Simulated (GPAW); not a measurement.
The system is Ge.

```
Ge
1.0
    -2.57449    2.57449    1.39741
     2.57449   -2.57449    1.39741
     2.57449    2.57449   -1.39741
Ge
2
Direct
  0.50000 0.50000 0.00000
  0.25000 0.75000 0.50000
```

This isn't the form of Ge at room conditions, which is diamond.

| Property | Result |
| --- | --- |
| Program | GPAW 26.7.0 |
| Task | relaxation of cell and atoms |
| Functional | BLYP |
| Dispersion | D4 |
| Potentials or basis | PAW data sets generated in the run's folder for this functional |
| Cutoff | 600 eV |
| Basis | pw |
| k mesh | 11 × 11 × 11 |
| Occupations | fermi-dirac, width 0.05 eV |
| Spin | no spin polarisation |

At the start: pressure 3.4 GPa; volume 18.52 Å³/atom.

Where does the relaxation end?

Over 4 steps the energy falls by 9.4 meV/atom and the volume is 19.42 Å³/atom (+4.8 %); space group I4_1/amd (No. 141, to 0.05 Å).

Step by step:
| step | energy change (eV) | largest force (eV/Å) | pressure (GPa) | volume (Å³) |
| --- | --- | --- | --- | --- |
| 1 | 0.0000 | 0.0000 | 3.45 | 37.05 |
| 2 | -0.0063 | 0.0000 | 2.77 | 37.37 |
| 3 | -0.0188 | 0.0000 | 0.14 | 38.75 |
| 4 | -0.0189 | 0.0000 | 0.01 | 38.83 |

Final structure:
```
CELL_PARAMETERS angstrom
-2.61623 2.61623 1.41840
2.61623 -2.61623 1.41840
2.61623 2.61623 -1.41840
ATOMIC_POSITIONS crystal
Ge 0.50000 0.50000 0.00000
Ge 0.25000 0.75000 0.50000
```

Caveat: the real-space grid changes only in steps as the cell moves; pairwise dispersion overbinds metals, which lowers pressure and volume.

The BLYP+D4 cell relaxation behind this (2 atoms in its input) took 3.3 min of wall time on one thread of Arm Neoverse N1. The host was shared with other jobs, which can slow a run.
